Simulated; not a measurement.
# A plane-wave run on OsCl$_{4}$

input.yaml

```yaml
crystal:
  lattice:
    - [3.992825, 4.192743, 0.0]
    - [3.992825, -4.192743, 0.0]
    - [0.0, 0.0, -3.585435]
  atoms:
    - { symbol: Cl, position: [0.1894, 0.8106, 0.5] }
    - { symbol: Cl, position: [0.8106, 0.1894, 0.5] }
    - { symbol: Os, position: [0.0, 0.0, 0.0] }
    - { symbol: Cl, position: [0.2852, 0.2852, 0.0] }
    - { symbol: Cl, position: [0.7148, 0.7148, 0.0] }
  symmetry: { tolerance: 0.0003 }
kpoints:
  mp_grid: { grid: [6, 6, 9], shift: [0, 0, 0] }
  band_path:
    path:
      - [0.0, 0.0, 0.0]
      - [0.5, -0.5, 0.0]
      - [0.52327256, -0.47672744, 0.0]
      - [0.47672744, 0.47672744, 0.0]
      - [0.0, 0.0, 0.0]
      - [0.0, 0.0, -0.5]
      - [0.47672744, 0.47672744, -0.5]
      - [0.52327256, -0.47672744, -0.5]
      - [0.5, -0.5, -0.5]
      - [0.5, -0.5, 0.0]
      - [0.0, 0.0, 0.0]
    npoints: 6
magnetization:
  spin_polarized: false
scf:
  occupations: { method: fermi_dirac }
  lower_state_search: "off"
  max_iter: 200
hamiltonian:
  pseudopotentials: { kind: paw }
  xc: pbe
basis:
  ecutwfc: 420
  fft_grid_basis: typed
output:
  forces: true
  stress: true
  eigenvalues: true
  bader: true
  populations: true
  elf: true
  write_potential: true
  volumetric_format: npy
  dos:
    e_range: [-12, 8]
    de: 0.05
    projected: { site_lists: { Cl: [Cl], Os: [Os] } }
checkpoint:
  read: saved_state
```

The run starts from an earlier solution of this cell. 

Output (shortened):

```
Pseudopotentials: kind: paw
Pseudopotential: Cl, paw, valence charge 7, recommended cutoff 420 eV (normal), Cl.paw
Pseudopotential: Os, paw, valence charge 16, recommended cutoff 420 eV (normal), Os.paw
Functional definition: PBE
  exchange = pbe_x(kappa = kappa, mu = beta*pi^2/3)
  correlation = pbe_c(beta = beta)
Crystal: 5 atoms, lattice volume = 120.047 Å³
Basis set: ecut = 420 eV, 2353 PW (Γ), exchange–correlation on 80×80×48 points (8 copies of the dense FFT grid, shifted against one another)
Bands: 27, of which v1, the nominal top of the filled ones, is band 22 counted from 1 (21 counted from 0)
Symmetry: 8 space group operations
Space group: Cmmm (ITA 65), of the structure as read, at distance tolerance 1.5e-3 Å
k-points: 65 of 324
Initial density: read from a saved state, or passed on in memory by an earlier SCF of this step, an earlier step, the calling program or the single point that the run made first
Functional: x = pbe(κ = 0.804, μ = 0.2195), c = pbe(β = 0.0667)
Free energy (F): -15704.3071 eV
Harris-Foulkes:  -15704.3071 eV  (|F-HF|=1.17e-7)
Internal energy: -15704.1010 eV  (E = F + TS)
E sigma→0 (E₀):  -15704.2041 eV
Entropy (-TS):   -0.2062 eV (-41.233 meV/atom)
Fermi energy:    4.9374 eV
--- Forces (eV/Å), atoms counted from 1 ---
  atom   1  Cl     0.0000    -0.3755     0.0000
  atom   2  Cl     0.0000     0.3755     0.0000
  atom   3  Os     0.0000     0.0000     0.0000
  atom   4  Cl    -0.1397     0.0000     0.0000
  atom   5  Cl     0.1397     0.0000     0.0000
--- Stress (GPa, compression-positive) ---
        0.4941       0.0000       0.0000
        0.0000      -0.3964       0.0000
        0.0000       0.0000      -0.4335
  P = ⅓ Tr σ = -0.1119 GPa (-1.119 kbar)
```

Total energies depend on the potentials used, so only differences within one code and one set of settings carry meaning.

Origin: a database entry at a rescaled volume. Caveats: many states at the Fermi level without spin polarisation, so a magnetic state may lie lower.

Timing: the run behind this (5 atoms in its input) took 45 s of wall time on one thread (processor not recorded). The program was a development build.
